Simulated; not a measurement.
## Deforming BAs

```
B As
1.0
     0.00000    2.38850    2.38850
     2.38850    0.00000    2.38850
     2.38850    2.38850    0.00000
B As
1 1
Direct
  0.00000 0.00000 0.00000
  0.75000 0.75000 0.75000
```

Atom numbers follow the list: B1, As2.

The cell comes from COD entry 9008833, which wasn't checked; take it as a given geometry.

Computed with DFT, LDA, all-electron LAPW, scalar-relativistic.

Numerical set-up: a Γ-centred 15×15×15 k mesh, Fermi–Dirac smearing of 0.03 eV, basis error target 0.25 meV/atom, no spin polarisation.

The unchanged cell is at -3.92 GPa.

Semilocal functionals give too small gaps.

x, y and z are the Cartesian axes of the cell as listed; fractional coordinates follow a strain, and an engineering shear is twice the off-diagonal strain component.

With this change (equal xy, yz and zx engineering shear strains of -3 %), what becomes of the energy and stress and forces and gap?

Energy change +19 meV/atom; stress change (xx, yy, zz, yz, xz, xy) 0.53, 0.53, 0.53, 5.17, 5.17, 5.17 GPa, compression positive; change of the force on As2 (-0.248, -0.248, -0.248) eV/Å; gap on the k mesh 1.13 → 1.06 eV.

With this change (equal xy, yz and zx engineering shear strains of -1 %), what becomes of the energy and stress and forces and gap?

Energy change +2 meV/atom; stress change (xx, yy, zz, yz, xz, xy) 0.06, 0.06, 0.06, 1.66, 1.66, 1.66 GPa, compression positive; change of the force on As2 (-0.071, -0.071, -0.071) eV/Å; gap on the k mesh 1.13 → 1.11 eV.

With equal xy, yz and zx engineering shear strains of +2 %: energy change +8 meV/atom; stress change (xx, yy, zz, yz, xz, xy) 0.22, 0.22, 0.22, -3.16, -3.16, -3.16 GPa, compression positive; change of the force on As2 (0.109, 0.109, 0.109) eV/Å; gap on the k mesh 1.13 → 1.08 eV.

With this change (equal xy, yz and zx engineering shear strains of -2 %), what becomes of the energy and stress and forces and gap?

Energy change +8 meV/atom; stress change (xx, yy, zz, yz, xz, xy) 0.23, 0.23, 0.23, 3.38, 3.38, 3.38 GPa, compression positive; change of the force on As2 (-0.153, -0.153, -0.153) eV/Å; gap on the k mesh 1.13 → 1.09 eV.

With equal xy, yz and zx engineering shear strains of +1 %: energy change +2 meV/atom; stress change (xx, yy, zz, yz, xz, xy) 0.06, 0.06, 0.06, -1.61, -1.61, -1.61 GPa, compression positive; change of the force on As2 (0.060, 0.060, 0.060) eV/Å; gap on the k mesh 1.13 → 1.11 eV.

With this change (equal xy, yz and zx engineering shear strains of +3 %), what becomes of the energy and stress and forces and gap?

Energy change +18 meV/atom; stress change (xx, yy, zz, yz, xz, xy) 0.49, 0.49, 0.49, -4.67, -4.67, -4.67 GPa, compression positive; change of the force on As2 (0.150, 0.150, 0.150) eV/Å; gap on the k mesh 1.13 → 1.04 eV.

Timing: 7 timed runs behind this (inputs of 2 atoms) took 22 to 97 s of wall time each (median 95 s), on one thread of Arm Neoverse V2 or Intel Xeon 6975P-C (Granite Rapids). Launch command: `dft run input.yaml --threads 1 --pin off --max-ram 3072MiB --backend cpu --events-out ev --progress --plain --runs-dir out`. The hosts were shared, so the times are rough. The program was a development build.
